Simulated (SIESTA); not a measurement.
## MoSe2 under changes of volume

One of the cells (28.692 Å³/atom); the others are scaled copies at fixed shape and fractional positions:

```
Mo Se
1.0
     3.32115    0.00000    0.00000
    -1.66058    2.87620    0.00000
     0.00000    0.00000   36.04450
Mo Se
4 8
Cartesian
  0.0000 1.9175 3.4039
  0.0000 1.9175 25.8604
  1.6606 0.9587 10.1841
  1.6606 0.9587 32.6406
  1.6606 0.9587 1.7494
  1.6606 0.9587 24.2081
  0.0000 1.9175 8.5294
  0.0000 1.9175 30.9862
  1.6606 0.9587 5.0583
  1.6606 0.9587 27.5151
  0.0000 1.9175 11.8364
  0.0000 1.9175 34.2951
```

| Item | Value |
| --- | --- |
| Program | SIESTA 5.4.2 |
| Functional | PBEsol |
| Potentials or basis | PseudoDojo 0.4 standard (PBEsol files) |
| Basis | DZP (energy shift 0.003 Ry; two zetas on semicore shells) |
| Grid cutoff | 800 Ry |
| Energy shift | 0.003 Ry |
| k mesh | 7 × 7 × 1 |
| Occupations | fermi-dirac, width 0.05 eV |
| Spin | no spin polarisation |

| volume (Å³/atom) | energy over the lowest point (meV/atom) | gap on the mesh (eV) | largest force (eV/Å) |
| --- | --- | --- | --- |
| 26.971 | 47.32 | 1.36 | 1.778 |
| 27.545 | 23.75 | 1.34 | 1.360 |
| 28.118 | 8.55 | 1.31 | 0.979 |
| 28.692 | 0.86 | 1.29 | 0.638 |
| 29.266 | 0.00 | 1.27 | 0.318 |
| 29.840 | ? | ? | ? |
| 30.414 | 16.07 | 1.23 | 0.287 |

Task: What does the run at 29.840 Å³/atom give?

Result: Energy over the lowest point 5.33 meV/atom; gap on the mesh 1.25 eV; largest force 0.055 eV/Å.

Worked out: A Birch-Murnaghan fit of order 3 (a polynomial in V^(-2/3)) to the other rows has its minimum at 29.06 Å³/atom with B0 = V·E''(V) = 90 GPa and B' = 4.2 at fixed shape and positions, which overstates the stiffness. It gives 5.26 meV/atom at 29.840 Å³/atom, against the run's 5.33. A straight line through the other rows of the gap, of slope -1.09 eV per unit of ln V, gives 1.25 eV, against the run's 1.25.

Energies are extrapolated to zero smearing.

Caveats: the basis of atomic orbitals isn't converged, which shifts pressures, moduli and gaps.

A mesh can miss the band edges. Spin-orbit coupling on Mo, Se is left out.

Run times: 7 timed runs behind this (PBEsol single point; inputs of 12 atoms) took 7.2 to 8.6 min of wall time each (median 7.9 min), on one thread of Arm Neoverse N1. Launch command of the longest: `siesta MoSe2.fdf > MoSe2.out 2>&1`. The hosts were shared, so the times are rough.
